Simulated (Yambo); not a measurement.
# AlP (F-43m) in Yambo: notebook

The runs below take AlP through optical spectrum, with PBE.

Program: Yambo 5.3.0. These are calculated values, not measurements. Logs are shortened: lines on timing, memory, paths and dates and some standing lists are left out, and cuts for length are marked.

**What was measured.**

From a printed reference work, data compilation, for a bulk crystal of AlP at 4.2 K: band gap 2.505 eV (indirect).

The runs below are set against these values where they give the same quantity.

## 1. The crystal as given

It takes space group F-43m (No. 216, cubic). Conventional cell: a = 5.451 Å, b = 5.451 Å, c = 5.451 Å, α = 90.00°, β = 90.00°, γ = 90.00°. P (site symmetry -43m) has 4 Al at 2.36 Å as nearest neighbours. Around Al (site symmetry -43m) lie 4 P at 2.36 Å.

## 2. Optical spectrum, PBE

optics3.in reads:

```
optics
chi
Chimod= "IP"
% BndsRnXd
 1 | 29 |
%
% LongDrXd
 0 | 1 | 0 |
%
% QpntsRXd
 1 | 1 |
%
% EnRngeXd
 0 | 15 | eV
%
% DmRngeXd
 0.05 | 0.05 | eV
%
ETStpsXd= 150
```

scf.in reads:

```
&CONTROL
  calculation = 'scf'
  prefix = 'pwscf'
  outdir = './tmp'
  pseudo_dir = './pseudo'
/
&SYSTEM
  ibrav = 0
  nat = 2
  ntyp = 2
  ecutwfc = 44
  nbnd = 9
  occupations = 'smearing'
  smearing = 'fd'
  degauss = 0.00367493
  force_symmorphic = .true.
/
&ELECTRONS
  conv_thr = 4d-10
  electron_maxstep = 120
  mixing_beta = 0.5
/
ATOMIC_SPECIES
P     30.9738 P.upf
Al    26.9815 Al.upf
CELL_PARAMETERS angstrom
   0.0000000000    2.7255000000    2.7255000000
   2.7255000000    0.0000000000    2.7255000000
   2.7255000000    2.7255000000    0.0000000000
ATOMIC_POSITIONS crystal
P      0.7500000000    0.7500000000    0.7500000000
Al     0.0000000000    0.0000000000    0.0000000000
K_POINTS automatic
24 24 24 0 0 0
```

nscf.in reads:

```
&CONTROL
  calculation = 'nscf'
  prefix = 'pwscf'
  outdir = './tmp'
  pseudo_dir = './pseudo'
/
&SYSTEM
  ibrav = 0
  nat = 2
  ntyp = 2
  ecutwfc = 44
  nbnd = 34
  occupations = 'fixed'
  force_symmorphic = .true.
/
&ELECTRONS
  conv_thr = 1d-08
  diago_full_acc = .true.
  diago_thr_init = 1d-06
/
ATOMIC_SPECIES
P     30.9738 P.upf
Al    26.9815 Al.upf
CELL_PARAMETERS angstrom
   0.0000000000    2.7255000000    2.7255000000
   2.7255000000    0.0000000000    2.7255000000
   2.7255000000    2.7255000000    0.0000000000
ATOMIC_POSITIONS crystal
P      0.7500000000    0.7500000000    0.7500000000
Al     0.0000000000    0.0000000000    0.0000000000
K_POINTS automatic
24 24 24 0 0 0
```

Potentials or basis: PseudoDojo 0.4.1 SR PBE standard.

Command:

```
$ OMP_NUM_THREADS=1 pw.x -in scf.in > scf.out
$ OMP_NUM_THREADS=1 pw.x -in nscf.in > nscf.out
$ cd tmp/pwscf.save; p2y; mv SAVE ../..; cd ../..
$ OMP_NUM_THREADS=1 yambo
$ OMP_NUM_THREADS=1 yambo -F optics3.in -J optics3 -C optics3_out
```

Yambo's report:

```text
[... sections 02.01 to 02.04 as in the set-up run ...]

  [02.05] Energies & Occupations
  ==============================

  [X] === General ===
  [X] Electronic Temperature                        :  0.000000  0.000000 [eV K]
  [X] Bosonic    Temperature                        :  0.000000  0.000000 [eV K]
  [X] Finite Temperature mode                       : no
  [X] El. density                                   :  0.19757E+24 [cm-3]
  [X] Fermi Level                                   :  5.078414 [eV]

  [X] === Gaps and Widths ===
  [X] Conduction Band Min                           :  1.566649 [eV]
  [X] Valence Band Max                              :  0.000000 [eV]
  [X] Filled Bands                                  :   4
  [X] Empty Bands                                   :    5   34
  [X] Direct Gap                                    :  3.326309 [eV]
  [X] Direct Gap localized at k                     :  1
  [X] Indirect Gap                                  :  1.566649 [eV]
  [X] Indirect Gap between kpts                     :    1  157
  [X] Last valence band width                       :  2.830574 [eV]
  [X] 1st conduction band width                     :  2.817505 [eV]

 [03] Transferred momenta grid and indexing
 ==========================================

 IBZ Q-points                                      :   413
 BZ  Q-points                                      :  13824

 K/Q-points units:
 rlu = crystal or reduced units; cc = cartesian coordinates; iku = interal k-units

 Q [  1]        [rlu]:  0.000000  0.000000  0.000000
 Q [  2]        [rlu]:  0.37072E-19  0.37072E-19  0.41667E-01
 Q [  3]        [rlu]:  0.74145E-19  0.74145E-19  0.83333E-01
 Q [  4]        [rlu]: -0.14818E-17 -0.14818E-17  0.12500
 Q [  5]        [rlu]: -0.23536E-17 -0.23536E-17  0.16667
 Q [  6]        [rlu]: -0.18471E-16 -0.45937E-17  0.20833
[... 42 lines left out ...]
 Q [ 49]        [rlu]: -0.18132E-17  0.83333E-01 -0.41667
 Q [ 50]        [rlu]: -0.11324E-16  0.83333E-01 -0.37500

 Remaining 363 points informations can be written running with -fatlog

 [WARNING] [Xd] User bands 1-29 break level degeneracy

 [04] Dipoles
 ============

  [04.01] Setup: observables and procedures
  =========================================

  [WF-Oscillators/G space/Transverse up loader] Normalization (few states)  min/max  :  0.19626E-16   1.0000

  [WR./optics3//ndb.dipoles]------------------------------------------------------
   Brillouin Zone Q/K grids (IBZ/BZ)                :    413  13824    413  13824
   RL vectors                                       :  1893 [WF]
   Fragmentation                                    : yes
   Electronic Temperature                           :  0.000000 [K]
   Bosonic    Temperature                           :  0.000000 [K]
   DIP band range                                   :   1  29
   DIP band range limits                            :   4   5
   DIP e/h energy range                             : -1.000000 -1.000000 [eV]
   RL vectors in the sum                            :  1893
   [r,Vnl] included                                 : yes
   Bands ordered                                    : yes
   Direct v evaluation                              : no
   Approach used                                    : G-space v
   Dipoles computed                                 : R V P [G-space]
   Wavefunctions                                    : Perdew, Burke & Ernzerhof(X)+Perdew, Burke & Ernzerhof(C)

  [WARNING] [r,Vnl^pseudo] included in position and velocity dipoles.

  [WARNING] In case H contains other non local terms, these are neglected

 [05] Optics
 ===========

 [X-CG] R(p) Tot o/o(of R):    30929  1382400      100
```

Wall time 2.6 min (1 thread of Arm Neoverse V2, shared host); peak memory 0.48 GiB.

What came out:

| Property | Result |
| --- | --- |
| Band gap on the k mesh, mean-field level | 1.57 eV, indirect (least direct gap 3.33 eV) |
| Absorption peak | 4.43 eV |
| Electronic dielectric constant along the field | 8.70 |

Dielectric function (along the field direction of the input):
```csv
energy (eV),real part,imaginary part
0.30,8.73,0.08
0.60,8.83,0.08
1.01,9.05,0.09
1.41,9.42,0.10
1.71,9.81,0.12
2.11,10.56,0.15
2.52,11.70,0.21
2.92,13.57,0.34
3.22,16.04,0.59
3.62,23.39,4.21
4.03,23.08,19.71
4.43,11.04,37.10
4.73,-6.39,24.27
5.13,-4.18,14.69
5.54,-1.92,19.13
5.94,-7.59,11.00
6.24,-5.48,8.34
6.64,-5.51,6.05
7.05,-5.18,4.94
7.45,-3.72,3.91
7.75,-4.60,3.41
8.15,-3.73,2.67
8.56,-3.09,2.91
8.96,-3.34,2.00
9.26,-2.60,1.64
9.66,-2.52,1.56
10.07,-2.18,1.24
10.47,-1.83,1.10
10.77,-1.87,1.05
11.17,-1.51,0.65
11.58,-1.29,0.55
11.98,-1.04,0.53
12.28,-0.98,0.51
12.68,-0.88,0.49
13.09,-0.65,0.38
13.49,-0.65,0.32
13.79,-0.52,0.25
14.19,-0.41,0.30
14.60,-0.33,0.28
15.00,-0.23,0.26
```

Caveat: independent-particle spectra lack excitons.

## 3. Optical spectrum, PBE

optics4.in reads:

```
optics
chi
Chimod= "HARTREE"
% BndsRnXd
 1 | 29 |
%
NGsBlkXd= 2 Ry
% LongDrXd
 0 | 1 | 0 |
%
% QpntsRXd
 1 | 1 |
%
% EnRngeXd
 0 | 10 | eV
%
% DmRngeXd
 0.2 | 0.2 | eV
%
ETStpsXd= 150
```

scf.in is that of step 2.

nscf.in is that of step 2.

Potentials or basis: PseudoDojo 0.4.1 SR PBE standard.

Command:

```
$ OMP_NUM_THREADS=1 pw.x -in scf.in > scf.out
$ OMP_NUM_THREADS=1 pw.x -in nscf.in > nscf.out
$ cd tmp/pwscf.save; p2y; mv SAVE ../..; cd ../..
$ OMP_NUM_THREADS=1 yambo
$ OMP_NUM_THREADS=1 yambo -F optics4.in -J optics4 -C optics4_out
```

Yambo's report:

```text
[... sections 02.01 to 02.04 as in the set-up run ...]

  [02.05] Energies & Occupations
  ==============================

  [X] === General ===
  [X] Electronic Temperature                        :  0.000000  0.000000 [eV K]
  [X] Bosonic    Temperature                        :  0.000000  0.000000 [eV K]
  [X] Finite Temperature mode                       : no
  [X] El. density                                   :  0.19757E+24 [cm-3]
  [X] Fermi Level                                   :  5.078414 [eV]

  [X] === Gaps and Widths ===
  [X] Conduction Band Min                           :  1.566649 [eV]
  [X] Valence Band Max                              :  0.000000 [eV]
  [X] Filled Bands                                  :   4
  [X] Empty Bands                                   :    5   34
  [X] Direct Gap                                    :  3.326309 [eV]
  [X] Direct Gap localized at k                     :  1
  [X] Indirect Gap                                  :  1.566649 [eV]
  [X] Indirect Gap between kpts                     :    1  157
  [X] Last valence band width                       :  2.830574 [eV]
  [X] 1st conduction band width                     :  2.817505 [eV]

 [03] Transferred momenta grid and indexing
 ==========================================

 IBZ Q-points                                      :   413
 BZ  Q-points                                      :  13824

 K/Q-points units:
 rlu = crystal or reduced units; cc = cartesian coordinates; iku = interal k-units

 Q [  1]        [rlu]:  0.000000  0.000000  0.000000
 Q [  2]        [rlu]:  0.37072E-19  0.37072E-19  0.41667E-01
 Q [  3]        [rlu]:  0.74145E-19  0.74145E-19  0.83333E-01
 Q [  4]        [rlu]: -0.14818E-17 -0.14818E-17  0.12500
 Q [  5]        [rlu]: -0.23536E-17 -0.23536E-17  0.16667
 Q [  6]        [rlu]: -0.18471E-16 -0.45937E-17  0.20833
[... 42 lines left out ...]
 Q [ 49]        [rlu]: -0.18132E-17  0.83333E-01 -0.41667
 Q [ 50]        [rlu]: -0.11324E-16  0.83333E-01 -0.37500

 Remaining 363 points informations can be written running with -fatlog

 [WARNING] [Xd] User bands 1-29 break level degeneracy

 [04] Dipoles
 ============

  [04.01] Setup: observables and procedures
  =========================================

  [WF-Oscillators/G space/Transverse up loader] Normalization (few states)  min/max  :  0.19626E-16   1.0000

  [WR./optics4//ndb.dipoles]------------------------------------------------------
   Brillouin Zone Q/K grids (IBZ/BZ)                :    413  13824    413  13824
   RL vectors                                       :  1893 [WF]
   Fragmentation                                    : yes
   Electronic Temperature                           :  0.000000 [K]
   Bosonic    Temperature                           :  0.000000 [K]
   DIP band range                                   :   1  29
   DIP band range limits                            :   4   5
   DIP e/h energy range                             : -1.000000 -1.000000 [eV]
   RL vectors in the sum                            :  1893
   [r,Vnl] included                                 : yes
   Bands ordered                                    : yes
   Direct v evaluation                              : no
   Approach used                                    : G-space v
   Dipoles computed                                 : R V P [G-space]
   Wavefunctions                                    : Perdew, Burke & Ernzerhof(X)+Perdew, Burke & Ernzerhof(C)

  [WARNING] [r,Vnl^pseudo] included in position and velocity dipoles.

  [WARNING] In case H contains other non local terms, these are neglected

 [05] Optics
 ===========

 [X-CG] R(p) Tot o/o(of R):    30929  1382400      100
```

Wall time 2.9 min (1 thread of Arm Neoverse V2, shared host); peak memory 1.5 GiB.

Results:

```
Band gap on the k mesh, mean-field level                              : 1.57 eV, indirect (least direct gap 3.33 eV)
Absorption peak                                                       : 4.56 eV
Electronic dielectric constant along the field                        : 7.64
Electronic dielectric constant along the field, independent particles : 8.69
```

Dielectric function (along the field direction of the input):
```
energy (eV)  real part  imaginary part
       0.27       7.66            0.25
       0.74       7.79            0.27
       1.28       8.11            0.31
       1.74       8.59            0.39
       2.28       9.49            0.55
       2.82      11.09            0.94
       3.29      13.84            2.10
       3.83      17.32            9.28
       4.36      12.15           19.14
       4.83      -0.45           17.36
       5.37      -1.07           11.18
       5.84      -3.15            9.99
       6.38      -3.61            7.22
       6.91      -3.31            5.56
       7.38      -2.95            4.16
       7.92      -2.62            3.54
       8.46      -2.13            2.79
       8.93      -2.09            2.59
       9.46      -1.77            2.07
      10.00      -1.64            1.70
```

Caveat: these spectra lack excitons.

## 4. Optical spectrum, PBE

optics5.in reads:

```
optics
chi
tddft
Chimod= "LRC"
% BndsRnXd
 1 | 29 |
%
NGsBlkXd= 3 Ry
% LongDrXd
 0 | 0 | 1 |
%
% QpntsRXd
 1 | 1 |
%
% EnRngeXd
 0 | 15 | eV
%
% DmRngeXd
 0.05 | 0.05 | eV
%
ETStpsXd= 150
LRC_alpha= -1.0
```

scf.in is that of step 3.

nscf.in is that of step 3.

Potentials or basis: PseudoDojo 0.4.1 SR PBE standard.

Command:

```
$ OMP_NUM_THREADS=1 pw.x -in scf.in > scf.out
$ OMP_NUM_THREADS=1 pw.x -in nscf.in > nscf.out
$ cd tmp/pwscf.save; p2y; mv SAVE ../..; cd ../..
$ OMP_NUM_THREADS=1 yambo
$ OMP_NUM_THREADS=1 yambo -F optics5.in -J optics5 -C optics5_out
```

Yambo's report:

```text
[... sections 02.01 to 02.04 as in the set-up run ...]

  [02.05] Energies & Occupations
  ==============================

  [X] === General ===
  [X] Electronic Temperature                        :  0.000000  0.000000 [eV K]
  [X] Bosonic    Temperature                        :  0.000000  0.000000 [eV K]
  [X] Finite Temperature mode                       : no
  [X] El. density                                   :  0.19757E+24 [cm-3]
  [X] Fermi Level                                   :  5.078414 [eV]

  [X] === Gaps and Widths ===
  [X] Conduction Band Min                           :  1.566649 [eV]
  [X] Valence Band Max                              :  0.000000 [eV]
  [X] Filled Bands                                  :   4
  [X] Empty Bands                                   :    5   34
  [X] Direct Gap                                    :  3.326309 [eV]
  [X] Direct Gap localized at k                     :  1
  [X] Indirect Gap                                  :  1.566649 [eV]
  [X] Indirect Gap between kpts                     :    1  157
  [X] Last valence band width                       :  2.830574 [eV]
  [X] 1st conduction band width                     :  2.817505 [eV]

 [03] Transferred momenta grid and indexing
 ==========================================

 IBZ Q-points                                      :   413
 BZ  Q-points                                      :  13824

 K/Q-points units:
 rlu = crystal or reduced units; cc = cartesian coordinates; iku = interal k-units

 Q [  1]        [rlu]:  0.000000  0.000000  0.000000
 Q [  2]        [rlu]:  0.37072E-19  0.37072E-19  0.41667E-01
 Q [  3]        [rlu]:  0.74145E-19  0.74145E-19  0.83333E-01
 Q [  4]        [rlu]: -0.14818E-17 -0.14818E-17  0.12500
 Q [  5]        [rlu]: -0.23536E-17 -0.23536E-17  0.16667
 Q [  6]        [rlu]: -0.18471E-16 -0.45937E-17  0.20833
[... 42 lines left out ...]
 Q [ 49]        [rlu]: -0.18132E-17  0.83333E-01 -0.41667
 Q [ 50]        [rlu]: -0.11324E-16  0.83333E-01 -0.37500

 Remaining 363 points informations can be written running with -fatlog

 [WARNING] [Xd] User bands 1-29 break level degeneracy

 [04] Dipoles
 ============

  [04.01] Setup: observables and procedures
  =========================================

  [WF-Oscillators/G space/Transverse up loader] Normalization (few states)  min/max  :  0.19626E-16   1.0000

  [WR./optics5//ndb.dipoles]------------------------------------------------------
   Brillouin Zone Q/K grids (IBZ/BZ)                :    413  13824    413  13824
   RL vectors                                       :  1893 [WF]
   Fragmentation                                    : yes
   Electronic Temperature                           :  0.000000 [K]
   Bosonic    Temperature                           :  0.000000 [K]
   DIP band range                                   :   1  29
   DIP band range limits                            :   4   5
   DIP e/h energy range                             : -1.000000 -1.000000 [eV]
   RL vectors in the sum                            :  1893
   [r,Vnl] included                                 : yes
   Bands ordered                                    : yes
   Direct v evaluation                              : no
   Approach used                                    : G-space v
   Dipoles computed                                 : R V P [G-space]
   Wavefunctions                                    : Perdew, Burke & Ernzerhof(X)+Perdew, Burke & Ernzerhof(C)

  [WARNING] [r,Vnl^pseudo] included in position and velocity dipoles.

  [WARNING] In case H contains other non local terms, these are neglected

 [05] Optics
 ===========

 [X-CG] R(p) Tot o/o(of R):    30929  1382400      100
```

Run time: 3.1 min. Hardware: 1 thread of Arm Neoverse V2, shared host; peak memory 1.5 GiB.

What came out:

```yaml
Band_gap_on_the_k_mesh_mean-field_level: 1.57 eV, indirect (least direct gap 3.33 eV)
Absorption_peak: 3.22 eV
Electronic_dielectric_constant_along_the_field: 14.68
Electronic_dielectric_constant_along_the_field_independent_particles: 8.70
```

Dielectric function (along the field direction of the input):
| energy (eV) | real part | imaginary part |
| --- | --- | --- |
| 0.30 | 14.79 | 0.27 |
| 0.81 | 15.47 | 0.31 |
| 1.31 | 17.00 | 0.40 |
| 1.81 | 20.03 | 0.62 |
| 2.32 | 26.73 | 1.28 |
| 2.82 | 49.12 | 5.43 |
| 3.32 | -127.58 | 96.29 |
| 3.83 | -19.55 | 11.06 |
| 4.33 | -13.77 | 7.08 |
| 4.83 | -7.50 | 4.84 |
| 5.34 | -4.05 | 4.98 |
| 5.84 | -4.45 | 4.16 |
| 6.34 | -4.10 | 3.44 |
| 6.85 | -3.32 | 2.95 |
| 7.35 | -2.65 | 1.98 |
| 7.85 | -2.24 | 1.81 |
| 8.36 | -1.89 | 1.41 |
| 8.86 | -1.69 | 1.80 |
| 9.36 | -1.51 | 1.30 |
| 9.87 | -1.57 | 1.02 |
| 10.37 | -1.16 | 1.00 |
| 10.87 | -1.27 | 0.93 |
| 11.38 | -0.85 | 0.69 |
| 11.88 | -0.76 | 0.50 |
| 12.38 | -0.61 | 0.53 |
| 12.89 | -0.58 | 0.43 |
| 13.39 | -0.39 | 0.43 |
| 13.89 | -0.28 | 0.29 |
| 14.40 | -0.17 | 0.30 |
| 15.00 | -0.04 | 0.26 |

Caveat: the long-range kernel's strength is typed, not fitted to the crystal's screening; independent-particle spectra lack excitons. A k mesh can miss the band edges.

(Continued in part 2 of 2.)
